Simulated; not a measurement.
**MnAl: how the free axis answers a strain**

MnAl, P4/mmm, a = 2.733 Å, c = 3.409 Å. The structure is a Materials Project entry; whether it is the stable form wasn't checked. The program: PBEsol, PAW, 420 eV, Γ-centred 16×16×12 mesh on 2 atoms, Gaussian smearing 0.10 eV; collinear spin, largest moment 2.2 μB. Series: uniaxial strain along a, with b, c and atoms relaxed; x is the strain in per cent. y is the change of c in per cent of 3.409 Å.

```tsv
x (%)	y (%)
-2.0	?
-1.0	0.80
0.0	0.00
1.0	-0.75
2.0	-1.49
```

Problem. Fit y = c1 x + c2 x² to the other rows, say what c1 measures, and predict the missing y.

Solution. Least squares on the rows shown. y = −0.7786 x + 0.01773 x². So −c1 = 0.779 is Poisson's ratio for this pair of axes, over the isotropic limit of 0.5, which a direction in an anisotropic crystal may pass. Along b the same runs (not shown) give -0.13: b grows with the strained axis. At x = -2.0 the fit asked for gives 1.63 %. The run gave 1.65 %, so the fit is 0.02 % too low, a small miss on the scale of the series. The form still works here, 33 % of the fitted range beyond its end.

Only parallel moments were tried here.

Wall-clock times with 2 atoms in the input, where recorded: PBEsol single point, 17 s; PBEsol cell relaxation (4 runs), 1.8 to 2 min each. They ran on one thread (processor not recorded). The times give a sense of scale, and aren't a controlled comparison. The program was a development build.
